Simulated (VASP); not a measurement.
# MgSe (F-43m) in VASP: a series of runs

One crystal, MgSe, is run at these levels: PBE; tasks: single point.

Program: VASP 6.6.1. These are calculated values, not measurements. Logs are shortened: lines on timing, memory, paths and dates and some standing lists are left out, and cuts for length are marked.

## Step 1: The crystal as given

It takes space group F-43m (No. 216, cubic). Conventional cell: a = 5.938 Å, b = 5.938 Å, c = 5.938 Å, α = 90.00°, β = 90.00°, γ = 90.00°. Around Se (site symmetry -43m) lie 4 Mg at 2.57 Å. Around Mg (site symmetry -43m) lie 4 Se at 2.57 Å.

The cell comes from a database or a generator and needn't be the stable form of this composition.

## Step 2: Single point, PBE

The input, INCAR:

```
SYSTEM = MgSe
  PREC = Accurate
  ENCUT = 220
  EDIFF = 1E-6
  ISMEAR = 0
  SIGMA = 0.05
  LREAL = .False.
  LASPH = .True.
  NELM = 100
  ALGO = Normal
  ISIF = 2
  LWAVE = .False.
  LCHARG = .False.
  GGA = PE
  ADDGRID = .False.
```

The input, KPOINTS:

```
Automatic mesh
0
Gamma
  5 5 5
  0 0 0
```

The input, POSCAR:

```
MgSe
1.0
    0.0000000000      2.9689276942      2.9689276942
    2.9689276942      0.0000000000      2.9689276942
    2.9689276942      2.9689276942      0.0000000000
Se Mg
1 1
Direct
    0.7500000000      0.7500000000      0.7500000000
    0.0000000000      0.0000000000      0.0000000000
```

Potentials or basis: VASP PAW PBE potentials, release 64 (Se, Mg).

Command:

```
> cat potpaw_PBE.64/Se/POTCAR potpaw_PBE.64/Mg/POTCAR > POTCAR
> mpirun -np 1 vasp_std > vasp.out
```

OUTCAR:

```text
SYSTEM = MgSe
   PREC = Accurate
   ENCUT = 220
   EDIFF = 1E-6
   ISMEAR = 0
   LREAL = .False.
   LASPH = .True.
   NELM = 100
   ISIF = 2
   GGA = PE

 Found     10 irreducible k-points:

 Following reciprocal coordinates:
            Coordinates               Weight
  0.000000  0.000000  0.000000      1.000000
  0.200000  0.000000  0.000000      8.000000
  0.400000  0.000000  0.000000      8.000000
  0.200000  0.200000  0.000000      6.000000
  0.400000  0.200000  0.000000     24.000000
 -0.400000  0.200000  0.000000     24.000000
   k-points           NKPTS =     10   k-points in BZ     NKDIM =     10   number of bands    NBANDS=      8
   number of dos      NEDOS =    301   number of ions     NIONS =      2
   total plane-waves  NPLWV =   8000
   dimension x,y,z NGX =    20 NGY =   20 NGZ =   20
   dimension x,y,z NGXF=    40 NGYF=   40 NGZF=   40
   ions per type =               1   1
   NGX,Y,Z   is equivalent  to a cutoff of   7.92,  7.92,  7.92 a.u.
   NGXF,Y,Z  is equivalent  to a cutoff of  15.84, 15.84, 15.84 a.u.
 SYSTEM =  MgSe
   PREC   = accura    normal or accurate (medium, high low for compatibility)
   ISTART =      0    job   : 0-new  1-cont  2-samecut
   ICHARG =      2    charge: 1-file 2-atom 10-const
   ISPIN  =      1    spin polarized calculation?
   LNONCOLLINEAR =      F non collinear calculations
   LSORBIT =      F    spin-orbit coupling
   LASPH  =      T    aspherical Exc in radial PAW
   ENCUT  =  220.0 eV  16.17 Ry    4.02 a.u.   5.08  5.08  5.08*2*pi/ulx,y,z
   NELM   =    100;   NELMIN=  2; NELMDL= -5     # of ELM steps
   EDIFF  = 0.1E-05   stopping-criterion for ELM
   LREAL  =      F    real-space projection
   EDIFFG = 0.1E-04   stopping-criterion for IOM
   NSW    =      0    number of steps for IOM
   IBRION =     -1    ionic relax: 0-MD 1-quasi-New 2-CG
   NFREE  =      0    steps in history (QN), initial steepest desc. (CG)
   ISIF   =      2    stress and relaxation
   ISYM   =      2    0-nonsym 1-usesym 2-fastsym
   POTIM  = 0.5000    time-step for ionic-motion
   TEBEG  =    0.0;   TEEND  =   0.0 temperature during run
   PSTRESS=    0.0 pullay stress
   NELECT =       8.0000    total number of electrons
   NUPDOWN=      -1.0000    fix difference up-down
   EMIN   =  10.00;   EMAX   =-10.00  energy-range for DOS
   EFERMI =   0.00;   METHOD = LEGACY
   ISMEAR =     0;   SIGMA  =   0.05  broadening in eV -4-tet -1-fermi 0-gaus
   EFERMI_NEDOS =   21; number of points for ismear=-14 and -15
   IALGO  =     38    algorithm
   IMIX   =      4    mixing-type and parameters
     AMIX     =   0.40;   BMIX     =  1.00
     AMIX_MAG =   1.60;   BMIX_MAG =  1.00
  volume/ion in A,a.u.               =      26.17       176.60
  Fermi-wavevector in a.u.,A,eV,Ry     =   0.875310  1.654096 10.424342  0.766168
  Thomas-Fermi vector in A             =   1.994963
   LORBIT       =      0    0 simple, 1 ext, 2 COOP (PROOUT), +10 PAW based schemes
   GGA     = PE    functional components
   LHFCALC =     F    Hartree Fock is set to
   AEXX    =    0.0000 exact exchange contribution
   IVDW    =     0    specifies the selected vdW correction
   LEPSILON=     F    determine dielectric tensor
   LRPA    =     F    only Hartree local field effects (RPA)
 non-spin polarized calculation
 Gauss-broadening in eV      SIGMA  =   0.05
  energy-cutoff  :      220.00
  volume of cell :       52.34
 maximum number of plane-waves:       395
   NGX = 11   NGY = 11   NGZ = 11

 number of electron       8.0000009 magnetization

 Free energy of the ion-electron system (eV)
  ---------------------------------------------------
  ext. energy  EPLUGINS =         0.00000000
  ---------------------------------------------------
  free energy    TOTEN  =        -7.50367800 eV

  energy without entropy =       -7.50367800  energy(sigma->0) =       -7.50367800

 E-fermi :   0.9665     XC(G=0):  -8.1985

 val. band max:        0.7029808419   @ k =   0.0000   0.0000   0.0000
 cond. band min:       3.3574817483   @ k =   0.0000   0.0000   0.0000
 fundamental gap:      2.6545009064
 Fermi energy:         0.9664560388

 k-point     1 :       0.0000    0.0000    0.0000
  band No.  band energies     occupation
      1     -10.9166      2.00000
      2       0.7030      2.00000
      3       0.7030      2.00000
      4       0.7030      2.00000
      5       3.3575      0.00000
      6       7.8275      0.00000
      7       7.8275      0.00000
      8       7.8275      0.00000

 k-point     2 :       0.2000    0.0000    0.0000
  band No.  band energies     occupation
      1     -10.7389      2.00000
      2      -0.8097      2.00000
      3       0.5639      2.00000
      4       0.5639      2.00000
      5       4.6680      0.00000
      6       7.6865      0.00000
      7       8.1162      0.00000
      8       8.1162      0.00000

 k-point     3 :       0.4000    0.0000    0.0000
  band No.  band energies     occupation
      1     -10.4146      2.00000
      2      -2.3018      2.00000
      3       0.3663      2.00000
      4       0.3663      2.00000
      5       4.9719      0.00000
      6       7.7405      0.00000
      7       7.7405      0.00000
      8       8.7470      0.00000

 k-point     4 :       0.2000    0.2000    0.0000
  band No.  band energies     occupation
      1     -10.6800      2.00000
      2      -0.7728      2.00000
      3       0.2569      2.00000
      4       0.2569      2.00000
      5       5.1686      0.00000
      6       6.6634      0.00000
      7       8.5626      0.00000
      8       8.9003      0.00000

 k-point     5 :       0.4000    0.2000    0.0000
  band No.  band energies     occupation
      1     -10.3999      2.00000
      2      -1.8597      2.00000
      3      -0.2161      2.00000
      4       0.0266      2.00000
      5       5.5188      0.00000
      6       6.9229      0.00000
      7       7.9284      0.00000
      8       9.0435      0.00000

 k-point     6 :      -0.4000    0.2000    0.0000
  band No.  band energies     occupation
      1     -10.2799      2.00000
      2      -2.2094      2.00000
      3      -0.6708      2.00000
      4       0.1493      2.00000
      5       5.8099      0.00000
      6       6.9622      0.00000
      7       8.5422      0.00000
      8       9.1158      0.00000

 [... further k-points ...]

------------------------ aborting loop because EDIFF is reached ----------------------------------------

  FORCE on cell =-STRESS in cart. coord.  units (eV):
  Direction    XX          YY          ZZ          XY          YZ          ZX
  --------------------------------------------------------------------------------------
  -------------------------------------------------------------------------------------
  Total        0.3504254      0.3504254      0.3504254      0.0000000      0.0000000      0.0000000
  in kB       10.7269761     10.7269761     10.7269761      0.0000000      0.0000000      0.0000000
  external PRESSURE =      10.7269761 kB  Pullay stress =       0.0000000 kB

 VOLUME and BASIS-vectors are now :
 -----------------------------------------------------------------------------
  energy-cutoff  :      220.00
  volume of cell :       52.34
      direct lattice vectors                 reciprocal lattice vectors
     0.000000000  2.968927694  2.968927694    -0.168410972  0.168410972  0.168410972
     2.968927694  0.000000000  2.968927694     0.168410972 -0.168410972  0.168410972
     2.968927694  2.968927694  0.000000000     0.168410972  0.168410972 -0.168410972

 POSITION                                       TOTAL-FORCE (eV/Angst)
 -----------------------------------------------------------------------------------
      4.45339      4.45339      4.45339        -0.000000     -0.000000     -0.000000
      0.00000      0.00000      0.00000         0.000000      0.000000      0.000000
 -----------------------------------------------------------------------------------
    total drift:                                0.000005      0.000005      0.000005

  FREE ENERGIE OF THE ION-ELECTRON SYSTEM (eV)
  ---------------------------------------------------
  free  energy   TOTEN  =        -7.5036779952 eV

  energy  without entropy=       -7.5036779952  energy(sigma->0) =       -7.50367800
```

Wall time 2.1 s (1 thread of Intel Xeon 6975P-C (Granite Rapids), shared host); peak memory 0.11 GiB.

The run converged, but some of its settings lie outside the range that counts as converged, so its numbers aren't taken as properties of the crystal.

What came out:

| Property | Result |
| --- | --- |
| Free energy | -7.5037 eV |
| Band gap on the k mesh | 2.65 eV, direct |

Caveat: the cutoff is under 1.25 times the usual one of these potentials, so pressure, stress and relaxed cells hold a basis-set (Pulay) error.

## Step 3: Single point, PBE

INCAR is that of step 2.

KPOINTS is that of step 2.

The input, POSCAR:

```
MgSe
1.0
    0.0000000000      2.9689276942      2.9689276942
    2.9689276942      0.0000000000      2.9689276942
    2.9689276942      2.9689276942      0.0000000000
Se Mg
1 1
Direct
    0.7640400000      0.7256430000      0.7581020000
    0.0099630000     -0.0140250000     -0.0074410000
```

Potentials or basis: VASP PAW PBE potentials, release 64 (Se, Mg).

Command:

```
> cat potpaw_PBE.64/Se/POTCAR potpaw_PBE.64/Mg/POTCAR > POTCAR
> mpirun -np 1 vasp_std > vasp.out
```

OUTCAR:

```text
SYSTEM = MgSe
   PREC = Accurate
   ENCUT = 220
   EDIFF = 1E-6
   ISMEAR = 0
   LREAL = .False.
   LASPH = .True.
   NELM = 100
   ISIF = 2
   GGA = PE

 Found     63 irreducible k-points:

 Following reciprocal coordinates:
            Coordinates               Weight
  0.000000  0.000000  0.000000      1.000000
  0.200000  0.000000  0.000000      2.000000
  0.000000  0.200000  0.000000      2.000000
  0.000000  0.000000  0.200000      2.000000
  0.200000  0.200000  0.200000      2.000000
  0.400000  0.000000  0.000000      2.000000
   k-points           NKPTS =     63   k-points in BZ     NKDIM =     63   number of bands    NBANDS=      8
   number of dos      NEDOS =    301   number of ions     NIONS =      2
   total plane-waves  NPLWV =   8000
   dimension x,y,z NGX =    20 NGY =   20 NGZ =   20
   dimension x,y,z NGXF=    40 NGYF=   40 NGZF=   40
   ions per type =               1   1
   NGX,Y,Z   is equivalent  to a cutoff of   7.92,  7.92,  7.92 a.u.
   NGXF,Y,Z  is equivalent  to a cutoff of  15.84, 15.84, 15.84 a.u.
 SYSTEM =  MgSe
   PREC   = accura    normal or accurate (medium, high low for compatibility)
   ISTART =      0    job   : 0-new  1-cont  2-samecut
   ICHARG =      2    charge: 1-file 2-atom 10-const
   ISPIN  =      1    spin polarized calculation?
   LNONCOLLINEAR =      F non collinear calculations
   LSORBIT =      F    spin-orbit coupling
   LASPH  =      T    aspherical Exc in radial PAW
   ENCUT  =  220.0 eV  16.17 Ry    4.02 a.u.   5.08  5.08  5.08*2*pi/ulx,y,z
   NELM   =    100;   NELMIN=  2; NELMDL= -5     # of ELM steps
   EDIFF  = 0.1E-05   stopping-criterion for ELM
   LREAL  =      F    real-space projection
   EDIFFG = 0.1E-04   stopping-criterion for IOM
   NSW    =      0    number of steps for IOM
   IBRION =     -1    ionic relax: 0-MD 1-quasi-New 2-CG
   NFREE  =      0    steps in history (QN), initial steepest desc. (CG)
   ISIF   =      2    stress and relaxation
   ISYM   =      2    0-nonsym 1-usesym 2-fastsym
   POTIM  = 0.5000    time-step for ionic-motion
   TEBEG  =    0.0;   TEEND  =   0.0 temperature during run
   PSTRESS=    0.0 pullay stress
   NELECT =       8.0000    total number of electrons
   NUPDOWN=      -1.0000    fix difference up-down
   EMIN   =  10.00;   EMAX   =-10.00  energy-range for DOS
   EFERMI =   0.00;   METHOD = LEGACY
   ISMEAR =     0;   SIGMA  =   0.05  broadening in eV -4-tet -1-fermi 0-gaus
   EFERMI_NEDOS =   21; number of points for ismear=-14 and -15
   IALGO  =     38    algorithm
   IMIX   =      4    mixing-type and parameters
     AMIX     =   0.40;   BMIX     =  1.00
     AMIX_MAG =   1.60;   BMIX_MAG =  1.00
  volume/ion in A,a.u.               =      26.17       176.60
  Fermi-wavevector in a.u.,A,eV,Ry     =   0.875310  1.654096 10.424342  0.766168
  Thomas-Fermi vector in A             =   1.994963
   LORBIT       =      0    0 simple, 1 ext, 2 COOP (PROOUT), +10 PAW based schemes
   GGA     = PE    functional components
   LHFCALC =     F    Hartree Fock is set to
   AEXX    =    0.0000 exact exchange contribution
   IVDW    =     0    specifies the selected vdW correction
   LEPSILON=     F    determine dielectric tensor
   LRPA    =     F    only Hartree local field effects (RPA)
 non-spin polarized calculation
 Gauss-broadening in eV      SIGMA  =   0.05
  energy-cutoff  :      220.00
  volume of cell :       52.34
 maximum number of plane-waves:       395
   NGX = 11   NGY = 11   NGZ = 11

 number of electron       8.0000000 magnetization

 Free energy of the ion-electron system (eV)
  ---------------------------------------------------
  ext. energy  EPLUGINS =         0.00000000
  ---------------------------------------------------
  free energy    TOTEN  =        -7.49369514 eV

  energy without entropy =       -7.49369514  energy(sigma->0) =       -7.49369514

 E-fermi :   1.0483     XC(G=0):  -8.1984

 val. band max:        0.7860825556   @ k =   0.0000   0.0000   0.0000
 cond. band min:       3.3561031893   @ k =   0.0000   0.0000   0.0000
 fundamental gap:      2.5700206336
 Fermi energy:         1.0483346187

 k-point     1 :       0.0000    0.0000    0.0000
  band No.  band energies     occupation
      1     -10.9176      2.00000
      2       0.6270      2.00000
      3       0.6935      2.00000
      4       0.7861      2.00000
      5       3.3561      0.00000
      6       7.8133      0.00000
      7       7.8293      0.00000
      8       7.8467      0.00000
[... 45 lines left out ...]
 k-point     6 :       0.4000    0.0000    0.0000
  band No.  band energies     occupation
      1     -10.4173      2.00000
      2      -2.2860      2.00000
      3       0.2938      2.00000
      4       0.4220      2.00000
      5       4.9643      0.00000
      6       7.6614      0.00000
      7       7.8042      0.00000
      8       8.7478      0.00000

 [... further k-points ...]

------------------------ aborting loop because EDIFF is reached ----------------------------------------

  FORCE on cell =-STRESS in cart. coord.  units (eV):
  Direction    XX          YY          ZZ          XY          YZ          ZX
  --------------------------------------------------------------------------------------
  -------------------------------------------------------------------------------------
  Total        0.3836513      0.3554161      0.3827555     -0.0990809      0.0778277      0.3451419
  in kB       11.7440650     10.8797473     11.7166425     -3.0329955      2.3824057     10.5652407
  external PRESSURE =      11.4468183 kB  Pullay stress =       0.0000000 kB

 VOLUME and BASIS-vectors are now :
 -----------------------------------------------------------------------------
  energy-cutoff  :      220.00
  volume of cell :       52.34
      direct lattice vectors                 reciprocal lattice vectors
     0.000000000  2.968927694  2.968927694    -0.168410972  0.168410972  0.168410972
     2.968927694  0.000000000  2.968927694     0.168410972 -0.168410972  0.168410972
     2.968927694  2.968927694  0.000000000     0.168410972  0.168410972 -0.168410972

 POSITION                                       TOTAL-FORCE (eV/Angst)
 -----------------------------------------------------------------------------------
      4.40513      4.51913      4.42276        -0.062237     -0.295265      0.081446
      5.87412      2.97642      2.95687         0.062237      0.295265     -0.081446
 -----------------------------------------------------------------------------------
    total drift:                               -0.000206      0.000010      0.000262

  FREE ENERGIE OF THE ION-ELECTRON SYSTEM (eV)
  ---------------------------------------------------
  free  energy   TOTEN  =        -7.4936951376 eV

  energy  without entropy=       -7.4936951376  energy(sigma->0) =       -7.49369514
```

OSZICAR:

```text
N       E                     dE             d eps       ncg     rms          rms(c)
DAV:   1     0.134520589123E+02    0.13452E+02   -0.21935E+03  1032   0.378E+02
DAV:   2    -0.732048842585E+01   -0.20773E+02   -0.20019E+02  1400   0.793E+01
DAV:   3    -0.784444664558E+01   -0.52396E+00   -0.52396E+00  1176   0.170E+01
DAV:   4    -0.784608594707E+01   -0.16393E-02   -0.16393E-02  1592   0.109E+00
DAV:   5    -0.784608672867E+01   -0.78159E-06   -0.78159E-06  1192   0.192E-02    0.312E+00
DAV:   6    -0.752365406011E+01    0.32243E+00   -0.78037E-01  1040   0.397E+00    0.196E+00
DAV:   7    -0.748827118113E+01    0.35383E-01   -0.27477E-01  1064   0.253E+00    0.104E+00
DAV:   8    -0.749355588924E+01   -0.52847E-02   -0.12010E-02  1024   0.763E-01    0.270E-01
DAV:   9    -0.749350254908E+01    0.53340E-04   -0.19818E-04  1680   0.919E-02    0.177E-01
DAV:  10    -0.749370676622E+01   -0.20422E-03   -0.73364E-04  1016   0.150E-01    0.495E-02
DAV:  11    -0.749369391697E+01    0.12849E-04   -0.99849E-05  1312   0.450E-02    0.277E-02
DAV:  12    -0.749369516716E+01   -0.12502E-05   -0.17398E-05  1112   0.216E-02    0.540E-03
DAV:  13    -0.749369513762E+01    0.29542E-07   -0.31835E-07  1024   0.369E-03
   1 F= -.74936951E+01 E0= -.74936951E+01  d E =-.254592E-15
```

stdout:

```text
POSCAR found type information on POSCAR SeMg
 POSCAR found :  2 types and       2 ions
 scaLAPACK will be used
 LDA part: xc-table for (Slater+PW92), standard interpolation
 POSCAR, INCAR and KPOINTS ok, starting setup
 FFT: planning ... GRIDC
 FFT: planning ... GRID_SOFT
 FFT: planning ... GRID
 WAVECAR not read
 entering main loop
```

It took 4.1 s on 1 thread of Intel Xeon 6975P-C (Granite Rapids), shared host; peak memory 0.12 GiB.

The run converged, but some of its settings lie outside the range that counts as converged, so its numbers aren't taken as properties of the crystal.

Results:

```yaml
Free_energy: -7.4937 eV
Largest_force: 0.313 eV/Å
Band_gap_on_the_k_mesh: 2.57 eV, direct
```

Caveat: the cutoff is under 1.25 times the usual one of these potentials, so pressure, stress and relaxed cells hold a basis-set (Pulay) error.

## Step 4: The reference run

An earlier run on the cell as given: functional PBE; potentials or basis VASP PAW PBE potentials, release 64 (Se, Mg); cutoff 520 eV; k mesh 8 × 8 × 8; occupations fermi-dirac, width 0.05 eV; no spin polarisation.

* Pressure: 1.3 GPa
* Band gap on the k mesh: 2.66 eV, direct
